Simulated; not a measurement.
# SnAs: what the functional changes

Aim: hold the geometry of SnAs and change the functional (LDA, PBEsol, r²SCAN), with LAPW and PAW, to see how pressure and electronic structure move.

The COD entry's cell or inner coordinates are ideal or old and differ from later refinements, so a difference from it is no clean test against experiment.

Method: DFT, scalar-relativistic, functionals as named in each step.

**1. The starting structure**

Symmetry: Fm-3m, No. 225, cubic system. The conventional cell has a = 5.681 Å, b = 5.681 Å, c = 5.681 Å, α = 90.00°, β = 90.00°, γ = 90.00°. Around Sn (site symmetry m-3m) lie 6 As at 2.84 Å. As (site symmetry m-3m) is surrounded by 6 Sn at 2.84 Å.

As a file:

```cif
data_structure
_symmetry_space_group_name_H-M 'P 1'
_symmetry_Int_Tables_number 1
_cell_length_a 4.0171
_cell_length_b 4.0171
_cell_length_c 4.0171
_cell_angle_alpha 60.000
_cell_angle_beta 60.000
_cell_angle_gamma 60.000
_cell_volume 45.84
loop_
_atom_site_label
_atom_site_type_symbol
_atom_site_fract_x
_atom_site_fract_y
_atom_site_fract_z
_atom_site_occupancy
Sn1 Sn 0.00000 0.00000 0.00000 1
As1 As 0.50000 0.50000 0.50000 1
```

Atoms are numbered in the order of the input: Sn1, As2.

**2. LDA, LAPW**

File input.yaml:

```yaml
crystal:
  lattice:
    - [0.0, 2.8405, 2.8405]
    - [2.8405, 0.0, 2.8405]
    - [2.8405, 2.8405, 0.0]
  atoms:
    - { symbol: Sn, position: [0.0, 0.0, 0.0] }
    - { symbol: As, position: [0.5, 0.5, 0.5] }
kpoints:
  mp_grid: { grid: [11, 11, 11] }
  band_path:
    path:
      - [0.0, 0.0, 0.0]
      - [0.5, 0.0, 0.5]
      - [0.625, 0.25, 0.625]
      - [0.375, 0.375, 0.75]
      - [0.0, 0.0, 0.0]
      - [0.5, 0.5, 0.5]
      - [0.5, 0.25, 0.75]
      - [0.5, 0.0, 0.5]
    npoints: 5
scf:
  occupations: { method: fermi_dirac, width: 0.05 }
hamiltonian:
  xc: lda
  pseudopotentials: { kind: all_electron, lapw: { basis_error: 0.0005 } }
output:
  forces: true
  stress: true
  eigenvalues: true
```

Output, shortened:

```text
LAPW: plane waves up to 8.053 Å⁻¹, error target 5.0e-4 eV per atom; small_component_spin mean_spin; As in spheres of 1.374 Å, 23 of its electrons in bands, Dirac shells []; Sn in spheres of 1.467 Å, 22 of its electrons in bands, Dirac shells []
[...]
Pseudopotentials: kind: all_electron
Pseudopotential: Sn, LAPW, valence charge 22, Koelling and Harmon's equation, gaussian nucleus
Pseudopotential: As, LAPW, valence charge 23, Koelling and Harmon's equation, gaussian nucleus
Functional definition: SPW92
[...]
Crystal: 2 atoms, lattice volume = 45.837 Å³
Basis set: ecut = 247.05298586029878 eV, 411 PW (Γ), exchange–correlation at level 2
Bands: 27, of which v1, the nominal top of the filled ones, is band 23 counted from 1 (22 counted from 0)
Symmetry: 48 space group operations
Space group: Fm-3m (ITA 225), of the structure as read, at distance tolerance 3.6e-5 Å
k-points: 56 of 1331
[...]
SCF iter   1: F=—  HF=-229386.808428 eV  |F-HF|=—  |Δ(HF+E_count)|=         —  Δρ=2.00e-2  dr2=3.22e-1  ethr=7.16e-4  ⟨swp⟩=2.3  Hψ=9635  notcnv=0
[...]
SCF iter   9: F=-229386.687252 eV  HF=-229386.687252 eV  |F-HF|=1.47e-8  |Δ(HF+E_count)|=   1.44e-8  Δρ=8.64e-6  dr2=5.92e-8  ethr=8.29e-10  ⟨swp⟩=2.0  Hψ=4411  notcnv=0
[...]
NSCF: frozen V_eff on 36 k-points
SCF converged after 9 iterations
Free energy (F): -229386.687252 eV
[...]
E sigma→0 (E₀):  -229386.685194 eV
Entropy (-TS):   -0.004117 eV (-2.059 meV/atom)
Fermi energy:    13.217356 eV
[...]
--- Forces (eV/Å), atoms counted from 1 ---
  atom   1  Sn    -0.00000000    -0.00000000     0.00000000
  atom   2  As    -0.00000000    -0.00000000    -0.00000000
[...]
--- Stress (GPa, compression-positive) ---
       -0.470489       0.000000       0.000000
        0.000000      -0.470489       0.000000
        0.000000       0.000000      -0.470489
  P = ⅓ Tr σ = -0.4705 GPa (-4.705 kbar)
--- Band table (eV; the first three rows and the last of 56) ---
[...]
```

Run time: 16 s. Hardware: 1 thread, shared host.

This run gives: pressure -0.47 GPa; no gap.

**3. LDA, PAW**

input.yaml: that of step 2 with these lines changed.

```diff
@@ -25,3 +25,3 @@
   xc: lda
-  pseudopotentials: { kind: all_electron, lapw: { basis_error: 0.0005 } }
+  pseudopotentials: { kind: paw }
 output:
@@ -30 +30,2 @@
   eigenvalues: true
+  efg: { contact_densities: true }
```

Output, shortened:

```text
Sn: output.efg is read without spin–orbit coupling, which moves field gradients at and beside such atoms by some per cent and up to a factor of two; PAW files take it under magnetization.noncollinear and magnetization.spin_orbit
[...]
Pseudopotentials: kind: paw
Pseudopotential: Sn, paw, valence charge 14, recommended cutoff 420 eV (normal)
Pseudopotential: As, paw, valence charge 15, recommended cutoff 420 eV (normal)
Functional definition: SPW92
[...]
Crystal: 2 atoms, lattice volume = 45.837 Å³
Basis set: ecut = 420 eV, 893 PW (Γ)
Bands: 19, of which v1, the nominal top of the filled ones, is band 15 counted from 1 (14 counted from 0)
Symmetry: 48 space group operations
Space group: Fm-3m (ITA 225), of the structure as read, at distance tolerance 3.6e-5 Å
k-points: 56 of 1331
[...]
  atom   2  As     0.00000000    -0.00000000    -0.00000000
[...]
--- Stress (GPa, compression-positive) ---
       -0.480628       0.000000       0.000000
       -0.000000      -0.480628       0.000000
        0.000000      -0.000000      -0.480628
  P = ⅓ Tr σ = -0.4806 GPa (-4.806 kbar)
--- PAW observables at the nuclei: V_zz in 10²¹ V/m², potentials from the cell's mean, atoms counted from 1 ---
  atom   1  Sn V_zz =    -0.000000   η = 0.0000   by run symmetry: forbidden
            electrostatic potential = -8173.888591 V   contact ρ = 1231484.184693 e/Å³
  atom   2  As V_zz =    -0.000000   η = 0.0000   by run symmetry: forbidden
            electrostatic potential = -4518.158281 V   contact ρ = 234366.224151 e/Å³
--- Band table (eV; the first three rows and the last of 56) ---
  k-point 0: bands = ["-24.5127", "-24.5127", "-24.5053", "-24.5053", "-24.5053", "-10.3544", "-10.3544", "-10.3418", "-10.3418", "-10.3418", "-2.2641", "8.4275", "10.0019", "10.0019", "10.0019", "16.6222", "16.6222", "16.6222", "17.2300"]
[...]
```

Run time: 4.5 s. Hardware: 1 thread, shared host.

In short: pressure -0.48 GPa; no gap.

**4. PBEsol, LAPW**

input.yaml: that of step 3 with these lines changed.

```diff
@@ -24,4 +24,4 @@
 hamiltonian:
-  xc: lda
-  pseudopotentials: { kind: paw }
+  xc: pbesol
+  pseudopotentials: { kind: all_electron, lapw: { basis_error: 0.0005 } }
 output:
@@ -30,2 +30 @@
   eigenvalues: true
-  efg: { contact_densities: true }
```

Output, shortened:

```text
LAPW: plane waves up to 8.048 Å⁻¹, error target 5.0e-4 eV per atom; small_component_spin mean_spin; As in spheres of 1.374 Å, 23 of its electrons in bands, Dirac shells []; Sn in spheres of 1.467 Å, 22 of its electrons in bands, Dirac shells []
[...]
Pseudopotentials: kind: all_electron
Pseudopotential: Sn, LAPW, valence charge 22, Koelling and Harmon's equation, gaussian nucleus
Pseudopotential: As, LAPW, valence charge 23, Koelling and Harmon's equation, gaussian nucleus
Functional definition: PBEsol
[...]
Crystal: 2 atoms, lattice volume = 45.837 Å³
Basis set: ecut = 246.76795199791678 eV, 411 PW (Γ), exchange–correlation at level 2
Bands: 27, of which v1, the nominal top of the filled ones, is band 23 counted from 1 (22 counted from 0)
Symmetry: 48 space group operations
Space group: Fm-3m (ITA 225), of the structure as read, at distance tolerance 3.6e-5 Å
k-points: 56 of 1331
[...]
SCF iter   1: F=—  HF=-229496.144327 eV  |F-HF|=—  |Δ(HF+E_count)|=         —  Δρ=1.94e-2  dr2=3.02e-1  ethr=6.71e-4  ⟨swp⟩=2.3  Hψ=9639  notcnv=0
[...]
SCF iter   9: F=-229496.036257 eV  HF=-229496.036257 eV  |F-HF|=1.11e-8  |Δ(HF+E_count)|=   7.13e-8  Δρ=8.29e-6  dr2=5.56e-8  ethr=7.51e-10  ⟨swp⟩=2.2  Hψ=4425  notcnv=0
[...]
NSCF: frozen V_eff on 36 k-points
SCF converged after 9 iterations
Free energy (F): -229496.036257 eV
[...]
E sigma→0 (E₀):  -229496.034212 eV
Entropy (-TS):   -0.004091 eV (-2.045 meV/atom)
Fermi energy:    13.417414 eV
[...]
--- Forces (eV/Å), atoms counted from 1 ---
  atom   1  Sn    -0.00000000    -0.00000000    -0.00000000
  atom   2  As    -0.00000000     0.00000000    -0.00000000
[...]
--- Stress (GPa, compression-positive) ---
        1.265603      -0.000000       0.000000
       -0.000000       1.265603       0.000000
        0.000000       0.000000       1.265603
  P = ⅓ Tr σ = 1.2656 GPa (12.656 kbar)
--- Band table (eV; the first three rows and the last of 56) ---
[...]
```

Wall time 17 s (1 thread, shared host).

Read from it: pressure 1.27 GPa; no gap.

**5. PBEsol, PAW**

input.yaml: that of step 4 with these lines changed.

```diff
@@ -25,3 +25,3 @@
   xc: pbesol
-  pseudopotentials: { kind: all_electron, lapw: { basis_error: 0.0005 } }
+  pseudopotentials: { kind: paw }
 output:
@@ -30 +30,2 @@
   eigenvalues: true
+  efg: { contact_densities: true }
```

Output, shortened:

```text
Sn: output.efg is read without spin–orbit coupling, which moves field gradients at and beside such atoms by some per cent and up to a factor of two; PAW files take it under magnetization.noncollinear and magnetization.spin_orbit
[...]
Pseudopotentials: kind: paw
Pseudopotential: Sn, paw, valence charge 14, recommended cutoff 420 eV (normal)
Pseudopotential: As, paw, valence charge 15, recommended cutoff 420 eV (normal)
Functional definition: PBEsol
[...]
Crystal: 2 atoms, lattice volume = 45.837 Å³
Basis set: ecut = 420 eV, 893 PW (Γ), exchange–correlation on 54×54×54 points (8 copies of the dense FFT grid, shifted against one another)
Bands: 19, of which v1, the nominal top of the filled ones, is band 15 counted from 1 (14 counted from 0)
Symmetry: 48 space group operations
Space group: Fm-3m (ITA 225), of the structure as read, at distance tolerance 3.6e-5 Å
k-points: 56 of 1331
[...]
  atom   1  Sn     0.00000000     0.00000000    -0.00000000
  atom   2  As     0.00000000    -0.00000000     0.00000000
[...]
--- Stress (GPa, compression-positive) ---
        1.263557       0.000000      -0.000000
        0.000000       1.263557       0.000000
       -0.000000       0.000000       1.263557
  P = ⅓ Tr σ = 1.2636 GPa (12.636 kbar)
--- PAW observables at the nuclei: V_zz in 10²¹ V/m², potentials from the cell's mean, atoms counted from 1 ---
  atom   1  Sn V_zz =    +0.000000   η = 0.0000   by run symmetry: forbidden
            electrostatic potential = -8174.013653 V   contact ρ = 1234619.485549 e/Å³
  atom   2  As V_zz =    +0.000000   η = 0.0000   by run symmetry: forbidden
            electrostatic potential = -4518.074675 V   contact ρ = 235067.760911 e/Å³
--- Band table (eV; the first three rows and the last of 56) ---
  k-point 0: bands = ["-24.2325", "-24.2325", "-24.2254", "-24.2254", "-24.2254", "-10.1972", "-10.1972", "-10.1861", "-10.1861", "-10.1861", "-2.0659", "8.7701", "10.1861", "10.1861", "10.1861", "16.8693", "16.8693", "16.8693", "17.3097"]
[...]
```

Run time: 4.7 s. Hardware: 1 thread, shared host.

This run gives: pressure 1.26 GPa; no gap.

**6. r²SCAN, LAPW**

input.yaml: that of step 5 with these lines changed.

```diff
@@ -24,4 +24,4 @@
 hamiltonian:
-  xc: pbesol
-  pseudopotentials: { kind: paw }
+  xc: r2scan
+  pseudopotentials: { kind: all_electron, lapw: { basis_error: 0.0005 } }
 output:
@@ -30,2 +30 @@
   eigenvalues: true
-  efg: { contact_densities: true }
```

Output, shortened:

```text
LAPW: plane waves up to 8.046 Å⁻¹, error target 5.0e-4 eV per atom; small_component_spin mean_spin; As in spheres of 1.374 Å, 23 of its electrons in bands, Dirac shells []; Sn in spheres of 1.467 Å, 22 of its electrons in bands, Dirac shells []
[...]
Pseudopotentials: kind: all_electron
Pseudopotential: Sn, LAPW, valence charge 22, Koelling and Harmon's equation, gaussian nucleus
Pseudopotential: As, LAPW, valence charge 23, Koelling and Harmon's equation, gaussian nucleus
Functional definition: r2SCAN
[...]
Crystal: 2 atoms, lattice volume = 45.837 Å³
Basis set: ecut = 246.63371842890035 eV, 411 PW (Γ), exchange–correlation at level 3
Bands: 27, of which v1, the nominal top of the filled ones, is band 23 counted from 1 (22 counted from 0)
Symmetry: 48 space group operations
Space group: Fm-3m (ITA 225), of the structure as read, at distance tolerance 3.6e-5 Å
k-points: 56 of 1331
[...]
the basis was enlarged: its passes take 621.2 KiB over the memory plan, 1 of 1 planned eigensolver slots
[...]
SCF iter   9: F=-229647.469174 eV  HF=-229647.469174 eV  |F-HF|=3.26e-9  |Δ(HF+E_count)|=   2.02e-7  Δρ=4.50e-6  dr2=9.63e-9  dr2_τ=5.42e-9  ethr=3.04e-10  ⟨swp⟩=3.0  Hψ=4669  notcnv=0
[...]
NSCF: frozen V_eff on 36 k-points
SCF converged after 9 iterations
Free energy (F): -229647.469174 eV
[...]
E sigma→0 (E₀):  -229647.467032 eV
Entropy (-TS):   -0.004284 eV (-2.142 meV/atom)
Fermi energy:    13.559512 eV
[...]
--- Forces (eV/Å), atoms counted from 1 ---
  atom   1  Sn     0.00000000    -0.00000000     0.00000000
  atom   2  As    -0.00000000     0.00000000     0.00000000
[...]
--- Stress (GPa, compression-positive) ---
        2.819400       0.000000      -0.000000
        0.000000       2.819400      -0.000000
       -0.000000      -0.000000       2.819400
  P = ⅓ Tr σ = 2.8194 GPa (28.194 kbar)
--- Band table (eV; the first three rows and the last of 56) ---
[...]
```

Wall time 20 s (1 thread, shared host).

This run gives: pressure 2.82 GPa; no gap.

**7. r²SCAN, PAW**

input.yaml: that of step 6 with these lines changed.

```diff
@@ -25,3 +25,3 @@
   xc: r2scan
-  pseudopotentials: { kind: all_electron, lapw: { basis_error: 0.0005 } }
+  pseudopotentials: { kind: paw }
 output:
@@ -30 +30,2 @@
   eigenvalues: true
+  efg: { contact_densities: true }
```

Output, shortened:

```text
Sn: output.efg is read without spin–orbit coupling, which moves field gradients at and beside such atoms by some per cent and up to a factor of two; PAW files take it under magnetization.noncollinear and magnetization.spin_orbit
[...]
Pseudopotentials: kind: paw
Pseudopotential: Sn, paw, valence charge 14, recommended cutoff 500 eV (meta_gga)
Pseudopotential: As, paw, valence charge 15, recommended cutoff 500 eV (meta_gga)
Functional definition: r2SCAN
[...]
Crystal: 2 atoms, lattice volume = 45.837 Å³
Basis set: ecut = 500 eV, 1211 PW (Γ), exchange–correlation on 120×120×120 points (64 copies of the dense FFT grid, shifted against one another)
Bands: 19, of which v1, the nominal top of the filled ones, is band 15 counted from 1 (14 counted from 0)
Symmetry: 48 space group operations
Space group: Fm-3m (ITA 225), of the structure as read, at distance tolerance 3.6e-5 Å
[...]
  atom   1  Sn    -0.00000000     0.00000000    -0.00000000
  atom   2  As     0.00000000    -0.00000000     0.00000000
[...]
--- Stress (GPa, compression-positive) ---
        2.818753      -0.000000       0.000000
        0.000000       2.818753       0.000000
        0.000000      -0.000000       2.818753
  P = ⅓ Tr σ = 2.8188 GPa (28.188 kbar)
--- PAW observables at the nuclei: V_zz in 10²¹ V/m², potentials from the cell's mean, atoms counted from 1 ---
  atom   1  Sn V_zz =    -0.000000   η = 0.0000   by run symmetry: forbidden
            electrostatic potential = -8174.416237 V   contact ρ = 1235616.855134 e/Å³
  atom   2  As V_zz =    +0.000000   η = 0.0000   by run symmetry: forbidden
            electrostatic potential = -4518.811810 V   contact ρ = 235303.974594 e/Å³
--- Band table (eV; the first three rows and the last of 56) ---
  k-point 0: bands = ["-24.8988", "-24.8988", "-24.8885", "-24.8885", "-24.8885", "-11.0199", "-11.0199", "-11.0097", "-11.0097", "-11.0097", "-2.6053", "9.1061", "10.0708", "10.0708", "10.0708", "17.2940", "17.2940", "17.2940", "17.7866"]
[...]
```

Wall time 7.6 s (1 thread, shared host).

This run gives: pressure 2.82 GPa; no gap.

**8. Functionals side by side**

```
         run  pressure (GPa)  SCF cycles, all passes   time
   LDA, LAPW           -0.47                       9   16 s
    LDA, PAW           -0.48                       6  4.5 s
PBEsol, LAPW            1.27                       9   17 s
 PBEsol, PAW            1.26                       7  4.7 s
r²SCAN, LAPW            2.82                       9   20 s
 r²SCAN, PAW            2.82                       7  7.6 s
```

**9. Results**

| quantity | value |
| --- | --- |
| pressure, LDA (LAPW) | -0.47 GPa |
| pressure, PBEsol (LAPW) | 1.27 GPa |
| pressure, r²SCAN (LAPW) | 2.82 GPa |

At the same cell the pressure rises in the order LDA (-0.5 GPa) < PBEsol (1.3 GPa) < r²SCAN (2.8 GPa) (LAPW): the lower it is, the smaller the cell that the functional wants. Over the pairs set side by side here (LDA, PBEsol, r²SCAN), PAW stays within 0.01 GPa of LAPW.
